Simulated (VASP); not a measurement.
Crystal: KNiF3.

```xyz
10
Lattice="4.0000 0.0000 4.0000 0.0000 4.0000 4.0000 0.0000 0.0000 8.0000" Properties=species:S:1:pos:R:3 pbc="T T T"
Ni    2.0000    2.0000   10.0000
Ni    2.0000    2.0000    6.0000
F     2.0000    2.0000    8.0000
F     0.0000    2.0000    2.0000
F     2.0000    0.0000    2.0000
F     2.0000    2.0000    4.0000
F     0.0000    2.0000    6.0000
F     2.0000    0.0000    6.0000
K     0.0000    0.0000    0.0000
K     0.0000    0.0000    4.0000
```

Base run:

```yaml
Program: VASP 6.6.1
Functional: PBEsol
Potentials_or_basis: VASP PAW PBE potentials, release 64 (Ni, F, K_sv)
Cutoff: 450 eV
k_mesh: 6 × 6 × 5
Occupations: gaussian, width 0.05 eV
Spin: collinear spin, ferromagnetic start
Starting_moments: "[2.0, 2.0, 0.0, 0.0, 0.0, 0.0, 0.0, 0.0, 0.0, 0.0] μB"
Hubbard_terms: Ni d U = 7.5 eV
```

Its results: band gap on the k mesh 5.12 eV; net moment 4.00 μB per cell; site moments Ni +1.92; F +0.03; K -0.00 μB.

The run is repeated on the same cell with these changes: hubbard terms from Ni d U = 7.5 eV to none. What comes out?

Band gap on the k mesh 0.39 eV; net moment 4.00 μB per cell; site moments Ni +1.73; F +0.08; K -0.00 μB.

The U term pushes filled and empty states of the shell apart.

Caveats: an odd mesh through Γ misses points on the zone boundary, where band edges often lie.

Wall-clock times with 10 atoms in the input: PBEsol single point, 12 min; PBEsol+U single point, 13 min. They ran on one MPI rank of Intel Xeon Platinum 8488C (Sapphire Rapids). Launch command: `mpirun -np 1 vasp_std > vasp.out`. The times give a sense of scale, and aren't a controlled comparison. The hosts were shared with other jobs, which can slow a run.
